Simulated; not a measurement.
**Coordination and O-17 quadrupole coupling in Y₂Mn₂O₇**

Cell: a Materials Project structure (computed, not necessarily an observed phase), taken as it stands.

```cif
data_Y2Mn2O7
_symmetry_space_group_name_H-M 'Fd-3m:1'
_symmetry_Int_Tables_number 227
_cell_length_a 9.9013
_cell_length_b 9.9013
_cell_length_c 9.9013
_cell_angle_alpha 90.000
_cell_angle_beta 90.000
_cell_angle_gamma 90.000
loop_
_atom_site_label
_atom_site_type_symbol
_atom_site_symmetry_multiplicity
_atom_site_Wyckoff_symbol
_atom_site_fract_x
_atom_site_fract_y
_atom_site_fract_z
Y Y 16 c 0.6250 0.6250 0.1250
Mn Mn 16 d 0.1250 0.1250 0.6250
O9 O 8 a 0.5000 0.5000 0.0000
O11 O 48 f 0.5000 0.5000 0.2974
```

One atom of each set is listed; the run and its k-mesh use a cell of 22 atoms with edges of 7.00, 7.00, 7.00 Å.

The numbers come from a DFT calculation (r2SCAN, plane waves and PAW, scalar-relativistic, collinear spin, 500 eV cutoff, Γ-centred 4×4×4 k-points, Fermi–Dirac smearing 0.02 eV). Start moments as typed (μB): 3 on each Mn, none on the rest.

Q(O-17) = -25.58 mb.

Q: Rank these O sites by |C_Q|, smallest first.
A. O11: 2 Mn at 1.91 Å, 2 Y at 2.44 Å
B. O9: 4 Y at 2.14 Å

A: B (0 MHz, η = –), A (4.31 MHz, η = 0.83).

O9 sits on a cubic site, where every gradient vanishes.

The program didn't check the stability of this electronic state in full, so a lower one may lie near. Without spin–orbit coupling (the program notes it for Y) the gradients can shift by some per cent, and by up to a factor of two, as the program warns. All moments are parallel here, as the start or the cell imposes; many such compounds order antiparallel, where fields and spin densities carried over to other atoms largely cancel. The magnetic order is the one that the run reached from its start moments, not necessarily the measured one.

Cost: the run behind this (22 atoms in its input) took 2.6 min of wall time on one thread of Intel Xeon Platinum 8259CL (Skylake/Cascade Lake). The command was `dft run input.yaml --threads 1 --pin off --max-ram 3072MiB --backend cpu --events-out ev --progress --plain --runs-dir out`. The host was shared with other jobs. The program was a development build.
